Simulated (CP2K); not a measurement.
# HfC (Fm-3m) in CP2K: a series of runs

Aim: see how the results for HfC move with the level of theory and the settings. Levels: PBEsol+D3(BJ), PBEsol+D4, PBEsol+rVV10, PBEsol+D3(BJ)+ATM, PBE. Tasks: single point, relaxation of cell and atoms.

Program: CP2K 2026.2. These are calculated values, not measurements. Logs are shortened: lines on timing, memory, paths and dates and some standing lists are left out, and cuts for length are marked.

## 1. The structure

Symmetry: Fm-3m, No. 225, cubic system. Conventional cell: a = 4.650 Å, b = 4.650 Å, c = 4.650 Å, α = 90.00°, β = 90.00°, γ = 90.00°. Around Hf (site symmetry m-3m) lie 6 C at 2.32 Å. C (site symmetry m-3m) has 6 Hf at 2.32 Å as nearest neighbours.

## 2. Single point, PBEsol+D3(BJ)

File hfc_scf.inp:

```
&GLOBAL
  PROJECT hfc_scf
  RUN_TYPE ENERGY_FORCE
  PRINT_LEVEL LOW
&END GLOBAL
&FORCE_EVAL
  METHOD QS
  STRESS_TENSOR ANALYTICAL
  &DFT
    BASIS_SET_FILE_NAME BASIS_MOLOPT_UZH
    POTENTIAL_FILE_NAME POTENTIAL_UZH
    &MGRID
      CUTOFF 450
      REL_CUTOFF 60
      NGRIDS 5
    &END MGRID
    &QS
      METHOD GPW
      EPS_DEFAULT 1.0E-9
    &END QS
    &KPOINTS
      SCHEME MONKHORST-PACK 10 10 10
      GAMMA_CENTERED T
      SYMMETRY T
      SYMMETRY_BACKEND SPGLIB
    &END KPOINTS
    &SCF
      SCF_GUESS ATOMIC
      EPS_SCF 1.0E-6
      MAX_SCF 100
      ADDED_MOS 13
      CHOLESKY OFF
      EPS_EIGVAL 1.0E-7
      &DIAGONALIZATION ON
        ALGORITHM STANDARD
      &END DIAGONALIZATION
      &MIXING ON
        METHOD BROYDEN_MIXING
        ALPHA 0.4
        BETA 1.5
        NBUFFER 8
      &END MIXING
      &SMEAR ON
        METHOD FERMI_DIRAC
        ELECTRONIC_TEMPERATURE [K] 580.226
      &END SMEAR
    &END SCF
    &XC
      &XC_FUNCTIONAL
        &GGA_X_PBE_SOL
        &END GGA_X_PBE_SOL
        &GGA_C_PBE_SOL
        &END GGA_C_PBE_SOL
      &END XC_FUNCTIONAL
      &VDW_POTENTIAL
        POTENTIAL_TYPE PAIR_POTENTIAL
        &PAIR_POTENTIAL
          TYPE DFTD3(BJ)
          REFERENCE_FUNCTIONAL PBEsol
          PARAMETER_FILE_NAME dftd3.dat
          R_CUTOFF 20
        &END PAIR_POTENTIAL
      &END VDW_POTENTIAL
    &END XC
    &PRINT
      &KPOINTS ON
      &END KPOINTS
      &MULLIKEN ON
      &END MULLIKEN
      &MO ON
        ENERGIES T
        OCCUPATION_NUMBERS T
        &EACH
          QS_SCF 0
        &END EACH
        ADD_LAST NUMERIC
      &END MO
      &LOWDIN ON
      &END LOWDIN
      &HIRSHFELD ON
        SHAPE_FUNCTION DENSITY
      &END HIRSHFELD
    &END PRINT
  &END DFT
  &SUBSYS
    &CELL
      ABC 3.2880465325 3.2880465326 3.2880465325
      ALPHA_BETA_GAMMA 59.9999999998 59.9999999990 59.9999999995
      PERIODIC XYZ
    &END CELL
    &COORD
      SCALED
      Hf  0.5000000000 0.5000000000 0.5000000000
      C   0.0000000000 0.0000000000 0.0000000000
    &END COORD
    &KIND Hf
      BASIS_SET TZVP-MOLOPT-PBE-GTH-q12
      POTENTIAL GTH-PBE-q12
    &END KIND
    &KIND C
      BASIS_SET TZVP-MOLOPT-PBE-GTH-q4
      POTENTIAL GTH-PBE-q4
    &END KIND
    &PRINT
      &ATOMIC_COORDINATES ON
      &END ATOMIC_COORDINATES
      &CELL ON
      &END CELL
    &END PRINT
  &END SUBSYS
  &PRINT
    &FORCES ON
    &END FORCES
    &STRESS_TENSOR ON
    &END STRESS_TENSOR
  &END PRINT
&END FORCE_EVAL
```

Potentials or basis: POTENTIAL_UZH Hf GTH-PBE-q12, C GTH-PBE-q4; TZVP-MOLOPT-PBE-GTH basis.

Started as:

```bash
$ OMP_NUM_THREADS=1 cp2k.psmp -i hfc_scf.inp -o hfc_scf.out
```

hfc_scf.out:

```text

 CP2K| version string:                                       CP2K version 2026.2
 CP2K| Input file name                                               hfc_scf.inp

 GLOBAL| Force Environment number                                              1
 GLOBAL| Basis set file name                                    BASIS_MOLOPT_UZH
 GLOBAL| Potential file name                                       POTENTIAL_UZH
 GLOBAL| MM Potential file name                                     MM_POTENTIAL
 GLOBAL| Coordinate file name                                      __STD_INPUT__
 GLOBAL| Method name                                                        CP2K
 GLOBAL| Project name                                                    hfc_scf
 GLOBAL| Run type                                                   ENERGY_FORCE
 GLOBAL| FFT library                                                       FFTW3
[... 8 lines left out ...]
 GLOBAL| CPU model name                                                  UNKNOWN

 CELL| Volume [angstrom^3]:                                            25.136156
 CELL| Vector a [angstrom]:       3.288     0.000     0.000   |a| =     3.288047
 CELL| Vector b [angstrom]:       1.644     2.848     0.000   |b| =     3.288047
 CELL| Vector c [angstrom]:       1.644     0.949     2.685   |c| =     3.288047
 CELL| Angle (b,c), alpha [degree]:                                    60.000000
 CELL| Angle (a,c), beta  [degree]:                                    60.000000
 CELL| Angle (a,b), gamma [degree]:                                    60.000000
 CELL| Numerically orthorhombic:                                              NO
 CELL| Periodicity                                                           XYZ

 CELL_REF| Volume [angstrom^3]:                                        25.136156
 CELL_REF| Vector a [angstrom     3.288     0.000     0.000   |a| =     3.288047
 CELL_REF| Vector b [angstrom     1.644     2.848     0.000   |b| =     3.288047
 CELL_REF| Vector c [angstrom     1.644     0.949     2.685   |c| =     3.288047
 CELL_REF| Angle (b,c), alpha [degree]:                                60.000000
 CELL_REF| Angle (a,c), beta  [degree]:                                60.000000
 CELL_REF| Angle (a,b), gamma [degree]:                                60.000000
 CELL_REF| Numerically orthorhombic:                                          NO
 CELL_REF| Periodicity                                                       XYZ
[... 9 lines left out ...]
 TOTAL NUMBERS AND MAXIMUM NUMBERS

  Total number of            - Atomic kinds:                                   2
                             - Atoms:                                          2
                             - Shell sets:                                     2
                             - Shells:                                        18
                             - Primitive Cartesian functions:                 10
                             - Cartesian basis functions:                     59
                             - Spherical basis functions:                     52

  Maximum angular momentum of- Orbital basis functions:                        3
                             - Local part of the GTH pseudopotential:          2
                             - Non-local part of the GTH pseudopotential:      4

 MODULE QUICKSTEP: ATOMIC COORDINATES IN ANGSTROM

   Atom Kind Element         X             Y             Z       Z(eff)     Mass
      1    1 Hf   72      3.288047      1.898355      1.342339  12.0000 178.4900
      2    2 C     6      0.000000      0.000000      0.000000   4.0000  12.0107

 SCF PARAMETERS         Density guess:                                    ATOMIC
[... 9 lines left out ...]
                        --------------------------------------------------------
                        level_shift [a.u.]:                             0.000000
                        added MOs                                        13    0
                        --------------------------------------------------------
                        Mixing method:                            BROYDEN_MIXING
                                                charge density mixing in g-space
                        --------------------------------------------------------
                        Smear method:                                FERMI_DIRAC
                        Electronic temperature [K]:                        580.2
                        Electronic temperature [a.u.]:                  1.84E-03
                        Accuracy threshold:                             1.00E-10
                        --------------------------------------------------------
                        No outer SCF

 *******************************************************************************
                                    Kpoints
 *******************************************************************************
 BRILLOUIN| K-point scheme                                        Monkhorst-Pack
 BRILLOUIN| K-Point grid                                            10   10   10
[... 11 lines left out ...]
 BRILLOUIN|     4           0.02400       -0.40000       -0.40000       -0.10000
 BRILLOUIN|     5           0.00600       -0.40000       -0.40000        0.00000
 BRILLOUIN|     6           0.02400       -0.40000       -0.40000        0.10000
[... 32 lines left out ...]
 BRILLOUIN|    39           0.00800       -0.20000       -0.20000       -0.20000
 BRILLOUIN|    40           0.02400       -0.20000       -0.20000       -0.10000
 [... further k-points ...]
 *******************************************************************************

 Extrapolation method: initial_guess

 Number of electrons:                                                         16
 Number of occupied orbitals:                                                  8
 Number of molecular orbitals:                                                21

 Number of orbital functions:                                                 52
 Number of independent orbital functions:                                     52

 SCF WAVEFUNCTION OPTIMIZATION

  Step     Update method      Time    Convergence         Total energy    Change
  ------------------------------------------------------------------------------
     1 NoMix/Diag. 0.40E+00    6.6     1.79259760       -55.5001047920 -5.55E+01
     2 Broy./Diag. 0.40E+00    4.9     0.19867640       -54.8239286378  6.76E-01
     3 Broy./Diag. 0.40E+00    4.8     0.14573526       -55.1160479050 -2.92E-01
     4 Broy./Diag. 0.40E+00    4.9     0.03832706       -55.1046569050  1.14E-02
     5 Broy./Diag. 0.40E+00    4.9     0.01356545       -55.0210080276  8.36E-02
     6 Broy./Diag. 0.40E+00    4.9     0.00431152       -55.0040182500  1.70E-02
     7 Broy./Diag. 0.40E+00    4.9     0.00089796       -55.0021415595  1.88E-03
     8 Broy./Diag. 0.40E+00    4.9     0.00020885       -55.0015796475  5.62E-04
     9 Broy./Diag. 0.40E+00    4.9     0.00002528       -55.0013160469  2.64E-04
    10 Broy./Diag. 0.40E+00    4.9     0.00004041       -55.0012337811  8.23E-05
    11 Broy./Diag. 0.40E+00    4.8     0.00000172       -55.0012135110  2.03E-05
    12 Broy./Diag. 0.40E+00    4.9     0.00000134       -55.0012142406 -7.30E-07
    13 Broy./Diag. 0.40E+00    4.9     0.00000013       -55.0012146450 -4.04E-07

  *** SCF run converged in    13 steps ***

  Electronic density on regular grids:        -15.9999999889        0.0000000111
  Core density on regular grids:               15.9999999822       -0.0000000178
  Total charge density on r-space grids:       -0.0000000067
  Total charge density g-space grids:          -0.0000000067

  Overlap energy of the core charge distribution:               0.00000000132142
  Self energy of the core charge distribution:                -85.73515767132702
  Core Hamiltonian energy:                                     19.30700260504718
  Hartree energy:                                              19.21362887474136
  Exchange-correlation energy:                                 -7.75979393302897
  Dispersion energy:                                           -0.02679115427764
  Electronic entropic energy:                                  -0.00010336749962
  Fermi energy:                                                 0.40900409827646

  Total energy:                                               -55.00121464502563
  Total energy (extrapolated to T->0):                        -55.00116296127582

 MO| EIGENVALUES AND OCCUPATION NUMBERS FOR K POINT 1
 MO|
 MO|  Index      Eigenvalue [a.u.]        Eigenvalue [eV]             Occupation
 MO|      1              -1.793463             -48.802597               2.000000
 MO|      2              -0.691793             -18.824635               2.000000
 MO|      3              -0.671016             -18.259282               2.000000
 MO|      4              -0.671016             -18.259282               2.000000
 MO|      5               0.071169               1.936614               2.000000
 MO|      6               0.210939               5.739948               2.000000
[... 371 lines left out ...]
 MO|     20               1.524533              41.484659               0.000000
 MO|     21               1.551369              42.214896               0.000000
 MO| Sum:                                                              16.000000
 MO| E(Fermi):            0.409004 a.u.         11.129568 eV

 [... the levels of further k-points ...]

 !-----------------------------------------------------------------------------!
                     Mulliken Population Analysis

 #  Atom  Element  Kind  Atomic population                           Net charge
       1     Hf       1         11.812787                              0.187213
       2     C        2          4.187213                             -0.187213
 # Total charge                             16.000000                  0.000000

 !-----------------------------------------------------------------------------!

 !-----------------------------------------------------------------------------!
                           Hirshfeld Charges

  #Atom  Element  Kind  Ref Charge     Population                    Net charge
      1       Hf     1      12.000         11.687                         0.313
      2       C      2       4.000          4.313                        -0.313

  Total Charge                                                            0.000
 !-----------------------------------------------------------------------------!

 LOWDIN POPULATION ANALYSIS

 #  Atom  Element  Kind  Atomic population                           Net charge
       1     Hf       1         12.438526                             -0.438526
       2     C        2          3.561474                              0.438526
 # Total charge                             16.000000                  0.000000

 ENERGY| Total FORCE_EVAL ( QS ) energy [hartree]            -55.001214870729704

 FORCES| Atomic forces [hartree/bohr]
 FORCES|   Atom     x               y               z               |f|
 FORCES|      1 -1.55887856E-11 -8.76721748E-12  5.17841460E-13   1.78925263E-11
 FORCES|      2  1.16887200E-14  1.30155734E-14 -7.43847912E-16   1.75095584E-14
 FORCES| Sum    -1.55770969E-11 -8.75420190E-12  5.17097612E-13
 FORCES| Total atomic force                                       1.78759444E-11

 STRESS| Analytical stress tensor [bar]
 STRESS|                        x                   y                   z
 STRESS|      x       -1.11743966340E+05   2.48003357188E-02  -5.61478514016E-02
 STRESS|      y        2.48003357188E-02  -1.11743009110E+05   2.67892461763E-01
 STRESS|      z       -5.61478514016E-02   2.67892461763E-01  -1.11743139434E+05
 STRESS| 1/3 Trace                                            -1.11743371628E+05
 STRESS| Determinant                                          -1.39529267248E+15

 STRESS| Eigenvectors and eigenvalues of the analytical stress tensor [bar]
 STRESS|                        1                   2                   3
 STRESS| Eigenvalues  -1.11743972220E+05  -1.11743344294E+05  -1.11742798369E+05
 STRESS|      x           0.995381231741     -0.095106045773     -0.013078362140
 STRESS|      y          -0.048653685717     -0.617199614340      0.785300869046
 STRESS|      z           0.082758820466      0.781037435797      0.618976172012
```

It took 77 s on 1 thread of Arm Neoverse V1, shared host; peak memory 0.32 GiB.

Results:

| Property | Result |
| --- | --- |
| Free energy | -1496.6592 eV |
| Pressure | -11.2 GPa |
| Band gap on the k mesh | none (metal or under the smearing width) |
| Mulliken charges | Hf +0.19; C -0.19 e |
| Hirshfeld charges | Hf +0.31; C -0.31 e |

Levels at points of the mesh, in eV from the Fermi level:
```tsv
k point	band 6	band 7	band 8	band 9	band 10	band 11
(0.00, 0.00, 0.00)	0.95	0.95	0.95	1.41	1.41	1.41
(0.00, 0.00, 0.50)	-6.17	-2.99	-2.99	5.41	5.41	5.93
(0.00, 0.50, 0.50)	-2.62	-1.82	-0.13	-0.13	5.42	6.86
```

Caveat: Mulliken charges move with the basis; the potentials were made for another functional, which shifts forces and pressure; the basis of atomic orbitals isn't converged, which shifts pressures, moduli and gaps; pairwise dispersion overbinds metals, which lowers pressure and volume. The run has no spin-orbit coupling, so splittings on Hf are missing.

## 3. Single point, PBEsol+D4

Edit hfc_scf.inp of step 2 so:

```diff
@@ -57,6 +57,5 @@
         &PAIR_POTENTIAL
-          TYPE DFTD3(BJ)
+          TYPE DFTD4
           REFERENCE_FUNCTIONAL PBEsol
-          PARAMETER_FILE_NAME dftd3.dat
-          R_CUTOFF 20
+          D4_CUTOFF 20
         &END PAIR_POTENTIAL
```

Potentials or basis: POTENTIAL_UZH Hf GTH-PBE-q12, C GTH-PBE-q4; TZVP-MOLOPT-PBE-GTH basis.

Started as:

```bash
$ OMP_NUM_THREADS=1 cp2k.psmp -i hfc_scf.inp -o hfc_scf.out
```

It took 78 s on 1 thread of Arm Neoverse V1, shared host; peak memory 0.31 GiB.

It converged, with:

| Property | Result |
| --- | --- |
| Free energy | -1496.2182 eV |
| Pressure | -8.4 GPa |
| Band gap on the k mesh | none (metal or under the smearing width) |
| Mulliken charges | Hf +0.19; C -0.19 e |
| Hirshfeld charges | Hf +0.31; C -0.31 e |

Levels at points of the mesh, in eV from the Fermi level:
| k point | band 5 | band 6 | band 7 | band 8 | band 9 | band 10 | band 11 | band 12 |
| --- | --- | --- | --- | --- | --- | --- | --- | --- |
| (0.00, 0.00, 0.00) | -12.28 | 0.95 | 0.95 | 0.95 | 1.41 | 1.41 | 1.41 | 3.44 |
| (0.00, 0.00, 0.50) | -8.52 | -6.17 | -2.99 | -2.99 | 5.41 | 5.41 | 5.93 | 6.98 |
| (0.00, 0.50, 0.50) | -10.38 | -2.62 | -1.82 | -0.13 | -0.13 | 5.42 | 6.86 | 6.86 |

Caveat: Mulliken charges move with the basis; the potentials were made for another functional, which shifts forces and pressure; the basis of atomic orbitals isn't converged, which shifts pressures, moduli and gaps; pairwise dispersion overbinds metals, which lowers pressure and volume.

[end of part 1 of 3]
